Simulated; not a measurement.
InBiO₃: Bi-209 NMR of the central transition

Cell: a computed structure from the Materials Project (it need not be an observed phase).

```yaml
crystal:
  lattice:
    - [6.05482, 0.00000, 0.00000]
    - [0.00000, 5.71046, 0.00000]
    - [0.00000, 0.00000, 8.41845]
  atoms:
    - { symbol: In, position: [0.50058, 0.99951, 0.48480] }
    - { symbol: In, position: [0.49942, 0.00049, 0.98480] }
    - { symbol: In, position: [0.99942, 0.49951, 0.98480] }
    - { symbol: In, position: [0.00058, 0.50049, 0.48480] }
    - { symbol: Bi, position: [0.93883, 0.99832, 0.20697] }
    - { symbol: Bi, position: [0.43883, 0.50168, 0.20697] }
    - { symbol: Bi, position: [0.56117, 0.49832, 0.70697] }
    - { symbol: Bi, position: [0.06117, 0.00168, 0.70697] }
    - { symbol: O, position: [0.79293, 0.80222, 0.56508] }
    - { symbol: O, position: [0.44913, 0.11629, 0.74239] }
    - { symbol: O, position: [0.55087, 0.88371, 0.24239] }
    - { symbol: O, position: [0.16189, 0.15917, 0.47106] }
    - { symbol: O, position: [0.33811, 0.65917, 0.97106] }
    - { symbol: O, position: [0.66189, 0.34083, 0.47106] }
    - { symbol: O, position: [0.83811, 0.84083, 0.97106] }
    - { symbol: O, position: [0.05087, 0.61629, 0.24239] }
    - { symbol: O, position: [0.20706, 0.19778, 0.06508] }
    - { symbol: O, position: [0.29294, 0.69778, 0.56508] }
    - { symbol: O, position: [0.94913, 0.38371, 0.74239] }
    - { symbol: O, position: [0.70707, 0.30222, 0.06508] }
```

Atom numbers follow the list; atoms alike are taken as one site, whose name carries the number of the first.

The numbers come from a DFT calculation (PBE, plane waves and PAW, scalar-relativistic, 420 eV cutoff, Γ-centred 4×4×3 k-points, Fermi–Dirac smearing 0.02 eV).

Bi-209 has I = 9/2 and Q = -516.0 mb (Pyykkö 2018); at 18.8 T its Larmor frequency is ν₀ = 130.9 MHz (from the bare nuclear moment; shielding lowers the observed one by a per cent or two). Only the quadrupole interaction is simulated: positions count from each site's isotropic chemical shift, and shift anisotropy, dipolar and J coupling are left out.

Task: Give C_Q, η, the quadrupolar product P_Q = |C_Q|(1 + η²/3)^½, the second-order isotropic shift and the breadth of the pattern (static powder) for each Bi site.

Result: 

```tsv
site	first shell	C_Q (MHz)	η	P_Q (MHz)	δ_QIS (ppm)	breadth (kHz)
Bi	6 O at 2.26–2.76 Å	225	0.95	256	-5320	5220
```

δ_QIS = −(ν_Q²/30ν₀²)[I(I+1) − 3/4](1 + η²/3) × 10⁶ ppm with ν_Q = 3|C_Q|/[2I(2I−1)]; it falls as 1/B₀² in ppm, and the breadth as 1/B₀ in kHz.

Spin–orbit coupling is left out, which by the program's warning shifts gradients at and beside heavy atoms such as Bi by some per cent, and by up to a factor of two. Newer work puts Q(²⁰⁹Bi) near −420 mb, which would lower these couplings by about a fifth.

Timing: the run behind this (20 atoms in its input) took 38 s of wall time on one thread of Intel Xeon Platinum 8559C (Emerald Rapids). The command was `dft run input.yaml --threads 1 --pin off --max-ram 2560MiB --backend cpu --events-out ev --progress --plain --runs-dir out`. The host was shared with other jobs. The program was a development build.
